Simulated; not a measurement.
The system is AlCu.

```
Cu Al
1.0
     2.99751    0.00000    0.00000
     0.00000    2.99751    0.00000
     0.00000    0.00000    2.99751
Cu Al
1 1
Direct
  0.53229 0.46770 0.48593
  0.94779 0.06045 0.00496
```

The cell comes from a database or a generator and needn't be the stable form of this composition.

The cell isn't the ideal one: atoms moved at random, drawn with an rms of 0.15 Å.

- Program: an electronic-structure code
- Task: relaxation of the atoms
- Functional: RPBE
- Potentials or basis: built-in PAW
- Cutoff: 420 eV (not typed: the program's choice for these potentials)
- k mesh: 9 × 9 × 9
- Occupations: methfessel-paxton, width 0.2 eV
- Spin: no spin polarisation

At the start: volume 13.47 Å³/atom.

Task: How do energy, volume and symmetry change on relaxing?

Result: Over 5 steps the energy falls by 171.6 meV/atom; space group Pm-3m (No. 221, to 0.05 Å).

Step by step:
| step | energy change (eV) | largest force (eV/Å) |
| --- | --- | --- |
| 1 | 0.0000 | 2.0208 |
| 2 | -0.1734 | 1.3148 |
| 3 | -0.3431 | 0.0159 |
| 4 | -0.3431 | 0.0158 |
| 5 | -0.3431 | 0.0003 |

Final structure:
```cif
data_structure
_symmetry_space_group_name_H-M 'P 1'
_symmetry_Int_Tables_number 1
_cell_length_a 2.9975
_cell_length_b 2.9975
_cell_length_c 2.9975
_cell_angle_alpha 90.000
_cell_angle_beta 90.000
_cell_angle_gamma 90.000
_cell_volume 26.93
loop_
_atom_site_label
_atom_site_type_symbol
_atom_site_fract_x
_atom_site_fract_y
_atom_site_fract_z
_atom_site_occupancy
Cu1 Cu 0.49004 0.51408 0.49544 1
Al1 Al 0.99004 0.01407 0.99545 1
```

Caveat: the PAW data sets come from PBE, with cores solved anew for the run's functional, which leaves a small shift of forces and pressure; the thresholds are loose for stress.

The RPBE relaxation behind this (2 atoms in its input) needed 27 s of wall time on 2 threads of AMD EPYC 7R13 (Zen 3), with a peak memory of 0.55 GiB. The command was `dft run input.yaml --threads 2 --pin off --max-ram 5632MiB --backend cpu --events-out ev --progress --plain --runs-dir out`. The host was shared, and the program was a development build.
